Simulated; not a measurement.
Input of a run:

input.yaml

```yaml
crystal:
  lattice:
    - [2.798781865, 0.0, 0.0]
    - [-1.3993909325, 2.4238161948, 0.0]
    - [0.0, 0.0, 4.618273]
  atoms:
    - { symbol: Ni, position: [0.0, 0.0, 0.5], spin: 1.0 }
    - { symbol: O, position: [0.3333333333, 0.6666666667, 0.293961] }
    - { symbol: O, position: [0.6666666667, 0.3333333333, 0.706039] }
kpoints:
  mp_grid: { grid: [11, 11, 6] }
  band_path:
    path:
      - [0.0, 0.0, 0.0]
      - [0.5, 0.0, 0.0]
      - [0.3333333333, 0.3333333333, 0.0]
      - [0.0, 0.0, 0.0]
      - [0.0, 0.0, 0.5]
      - [0.5, 0.0, 0.5]
      - [0.3333333333, 0.3333333333, 0.5]
      - [0.0, 0.0, 0.5]
    npoints: 6
scf:
  occupations: { method: fermi_dirac, width: 0.05 }
hamiltonian:
  xc: pbesol
  pseudopotentials: { kind: all_electron, lapw: { basis_error: 0.002 } }
magnetization:
  spin_polarized: true
output:
  forces: true
  stress: true
  eigenvalues: true
```

Potentials or basis: all-electron LAPW, scalar-relativistic.

Run with:

```sh
$ dft run input.yaml --threads 4 --pin off --max-ram 12288MiB --backend cpu --events-out ev --progress --plain --runs-dir out
```

**Question.** What does it give for the largest force?

**Answer.** 0.477 eV/Å.

**Question.** Estimate the band gap on the k mesh.

**Answer.** 0.90 eV, indirect (least direct gap 1.16 eV).

**Question.** What does it give for the band gap along the path?

**Answer.** 1.07 eV, indirect (least direct gap 1.36 eV).

Levels at the corners of the path, in eV from the valence-band top:
Spin up:
```
point  band 14  band 15  band 16  band 17  band 18  band 19  band 20  band 21
    Γ    -1.08    -1.08    -0.76    -0.41     2.20     2.20     7.56    10.90
    M    -2.21    -1.69    -1.64    -0.99     1.58     2.15    12.32    13.21
    K    -2.75    -1.78    -0.71    -0.71     1.32     1.32    13.87    14.73
    Γ    -1.08    -1.08    -0.76    -0.41     2.20     2.20     7.56    10.90
    A    -2.06    -1.12    -1.12    -0.10     2.24     2.24     9.67     9.79
    L    -1.69    -1.67    -1.60    -1.07     1.59     2.06    11.61    12.74
    H    -3.02    -1.77    -0.81    -0.81     1.61     1.61    13.52    14.63
    A    -2.06    -1.12    -1.12    -0.10     2.24     2.24     9.67     9.79
```
Spin down:
```tsv
point	band 15	band 16	band 17	band 18	band 19	band 20
Γ	-1.08	-0.76	-0.41	2.20	2.20	7.56
M	-1.69	-1.64	-0.99	1.58	2.15	12.32
K	-1.78	-0.71	-0.71	1.32	1.32	13.87
Γ	-1.08	-0.76	-0.41	2.20	2.20	7.56
A	-1.12	-1.12	-0.10	2.24	2.24	9.67
L	-1.67	-1.60	-1.07	1.59	2.06	11.61
H	-1.77	-0.81	-0.81	1.61	1.61	13.52
A	-1.12	-1.12	-0.10	2.24	2.24	9.67
```

Caveat: the starting moments weren't kept.

The PBEsol band structure behind this (3 atoms in its input) took 48 s of wall time on 4 threads of Intel Xeon at 2.5 GHz (Skylake/Cascade Lake), with a peak memory of 0.73 GiB. The host was shared, and the program was a development build.
